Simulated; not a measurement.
FeNi (P4/mmm); Fe2 and Ni4 tilted by 160° from z and held.

```
Fe Ni
1.0
     2.53300    0.00000    0.00000
     0.00000    2.53300    0.00000
     0.00000    0.00000    7.16400
Fe Ni
2 2
Direct
  0.00000 0.00000 0.00000
  0.00000 0.00000 0.50000
  0.50000 0.50000 0.25000
  0.50000 0.50000 0.75000
```

The geometry is a structure as deposited in COD, repeated to hold the magnetic orders, held fixed and not relaxed.

Functional, mesh and filling: LDA, 14×14×5 k mesh, Fermi–Dirac smearing of 0.08 eV. PAW means the program on its default frozen-core files. Site moments are integrated in spheres about the atoms. Start moments (μB): Fe1 2.6, Fe2 2.6, Ni3 0.7, Ni4 0.7.

The self-consistent cycle went as follows.

```tsv
iteration	Harris–Foulkes energy less the last (meV)	density residual (eV)	∫|m| (μB)
1	-190.571	5.7e+00	5.6807
2	-315.670	6.8e+00	5.3549
3	-7.788	1.8e+00	5.6512
4	26.546	3.2e-01	5.5754
5	12.409	1.5e-02	5.4672
6	-4.623	6.8e-02	5.3261
7	-3.656	5.2e-03	5.3234
8	-2.315	6.3e-03	5.3144
9	-2.380	5.0e-03	5.3270
10	-2.449	3.6e-04	5.3153
11	-2.433	3.2e-04	5.3041
12	-2.428	4.4e-05	5.3056
13	-2.422	1.9e-06	5.3069
14	-2.422	8.6e-07	5.3070
15	-2.421	4.4e-07	5.3071
16	-2.421	7.5e-08	5.3069
17	-5.541	8.9e-05	5.2889
18	-1.034	2.5e-03	5.3351
19	-0.735	1.8e-03	5.3304
20	-0.431	8.6e-04	5.3255
21	0.023	3.4e-04	5.3170
22	-0.361	1.7e-02	5.3135
23	-0.023	2.3e-06	5.2807
24	-0.042	3.6e-08	5.2799
25	0.003	2.3e-07	5.2797
26	0.004	7.1e-08	5.2796
27	0.000	5.0e-08	5.2796
```

Site moments (μB): Fe1 (0.00, 0.00, 2.46); Fe2 (0.84, 0.00, -2.31); Ni3 (0.00, 0.00, 0.03); Ni4 (0.01, 0.00, -0.03). Cell moment 0.87 μB.

The PAW files were made with PBE; the program remakes their cores once for the run's functional and then keeps them frozen. The runs typed with the search for lower states off end where their start leads. These are results for the start and cell typed. The real compound can order otherwise, in a larger cell, or not at all, since semilocal functionals at zero temperature often overstate magnetism.

The run behind this (4 atoms in its input) took 1.8 min (wall time) on 2 threads of Arm Neoverse V2, with a peak memory of 0.86 GiB. The command was `dft run input.yaml --threads 2 --pin off --max-ram 6144MiB --backend cpu --events-out ev --progress --plain --runs-dir out`. The host was shared, and the program was a development build.
